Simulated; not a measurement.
This HfSi structure is the end of a relaxation. It was relaxed at this level from a cell as deposited in COD.

Computed with DFT PBE, scalar-relativistic, plane waves, PAW. Cutoff 420 eV, Γ-centred mesh, Gaussian smearing, no spin polarisation.

```xyz
8
Lattice="6.8965 0.0000 0.0000 0.0000 3.7951 0.0000 0.0000 0.0000 5.2481" Properties=species:S:1:pos:R:3 pbc="T T T"
Hf    1.2119    0.9488    3.2876
Hf    2.2364    2.8463    0.6635
Hf    4.6601    0.9488    4.5845
Hf    5.6846    2.8463    1.9605
Si    0.2974    0.9488    0.7354
Si    3.1509    2.8463    3.3595
Si    3.7456    0.9488    1.8886
Si    6.5991    2.8463    4.5127
```

The zero of energy is the elements' standard structures at the same level; no fitted shifts are applied.

(1) Find its symmetry and describe it.

(2) What is its formation energy per atom?

(3) Is it a metal?

Results:

(1) Pnma (No. 62), the FeB type. Conventional cell: a = 6.896 Å, b = 3.795 Å, c = 5.248 Å. Around Hf lie 7 Si at 2.71–2.89 Å; Si has 2 Si at 2.47 Å and 7 Hf at 2.71–2.89 Å.

(2) −0.81 eV/atom. A negative formation energy is needed for stability but isn't enough: competing phases decide.

(3) Yes, bands cross the Fermi level on the 6×10×8 mesh.

The last run used a 6×10×8 mesh (in the run's order of axes) for its 8-atom cell and Gaussian smearing of 0.10 eV. Spin–orbit coupling, which can matter for Hf, is left out. A structure relaxed within its symmetry needn't be a true minimum.

Wall-clock times with 8 atoms in the input, where recorded: PBE single point, 16 s; PBE cell relaxation (2 runs), 1.8 to 6.7 min each. They ran on one thread of Arm Neoverse V1. Launch command: `dft run input.yaml --threads 1 --pin off --max-ram 2560MiB --backend cpu --events-out ev --progress --plain --runs-dir out`. Each time covers all that its run computed. The hosts were shared with other jobs. The program was a development build.
